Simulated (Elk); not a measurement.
MoSe2:

```
Mo Se
1.0
     3.28800    0.00000    0.00000
    -1.64400    2.84749    0.00000
     0.00000    0.00000   12.90000
Mo Se
2 4
Direct
  0.66667 0.33333 0.75000
  0.33333 0.66667 0.25000
  0.66667 0.33333 0.37500
  0.33333 0.66667 0.87500
  0.66667 0.33333 0.12500
  0.33333 0.66667 0.62500
```

Base run:

| Property | Result |
| --- | --- |
| Program | Elk 11.2.3 (patched build) |
| Functional | TB-mBJ |
| Potentials or basis | APW+lo |
| rgkmax | 8 |
| k mesh | 9 × 9 × 2 |
| Occupations | fermi-dirac, width 0.05 eV |
| Spin | no spin polarisation |

Its results: band gap on the k mesh 0.98 eV, indirect (least direct gap 1.40 eV).

Question: The run is repeated on the same cell with these changes: functional from TB-mBJ to LDA. What comes out?

Answer: Band gap on the k mesh 0.86 eV, indirect (least direct gap 1.38 eV).

Caveats: some core charge leaks from the spheres; this is a model potential without an energy functional, so only levels have meaning (some runs).

Wall times with 6 atoms in the input: LDA band structure, 2.5 min; TB-mBJ band structure, 29 min. They ran on 8 threads of Intel Xeon at 2.5 GHz (Skylake/Cascade Lake). Launch command: `OMP_NUM_THREADS=8 elk`. This isn't a like-for-like benchmark. The hosts were shared, so the times are rough.
